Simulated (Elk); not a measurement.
## Compton profiles of LiAg (Pm-3m)

```
CELL_PARAMETERS angstrom
3.16800 0.00000 0.00000
0.00000 3.16800 0.00000
0.00000 0.00000 3.16800
ATOMIC_POSITIONS crystal
Li 0.00000 0.00000 0.00000
Ag 0.50000 0.50000 0.50000
```

Level of theory, where no other is named: LDA, all-electron APW+lo in Elk 11.2.3 with local patches, scalar-relativistic. k mesh 8×8×8, Fermi-Dirac smearing of 0.027 eV, RKmax 7.5. Cell and positions are as listed in the database, not relaxed.

The momentum density of the 22 electrons in bands (cores left out) is summed up to 8 bohr⁻¹ and integrated over planes: J(p) = ∬ ρ(p) d²p⊥, in electrons a cell per bohr⁻¹, impulse approximation, no correlation correction.

Task: What are the directional profiles (Cartesian directions)?

Result: 

```tsv
p (bohr⁻¹)	J[100]	J[110]	J[111]
0.00	7.361	7.371	7.484
0.25	7.113	7.142	7.064
0.50	6.129	6.099	6.097
0.75	5.016	4.985	4.990
1.00	4.366	4.339	4.329
1.25	3.609	3.600	3.617
1.50	2.882	2.874	2.895
1.75	2.208	2.277	2.243
2.00	1.733	1.728	1.717
2.25	1.306	1.276	1.299
2.50	0.957	0.950	0.948
2.75	0.662	0.687	0.685
3.00	0.492	0.493	0.493
3.25	0.366	0.364	0.361
3.50	0.272	0.270	0.271
3.75	0.204	0.203	0.204
4.00	0.157	0.159	0.158
```

Task: How many electrons have |p| along the first direction under 4 bohr⁻¹?

Result: Twice the area under J[100] is 20.54 (the cutoff trims the planes, and the coarse grid in p adds an error of a per cent or so) of 22; the rest lies at higher momentum, in the tails that orthogonality to the cores and any tightly bound shells give, or beyond the cutoff.

Caveats: this read-out of Elk was held against a second program or published values on a few crystals only; momentum cutoff trims the tails of tight shells; anisotropy of a metal carries mesh noise.

The Elk run behind this (2 atoms in its input, one SCF iteration) needed 42 s (wall time) on one thread of Arm Neoverse V1. The command was `OMP_NUM_THREADS=1 elk`. The host was shared with other jobs.
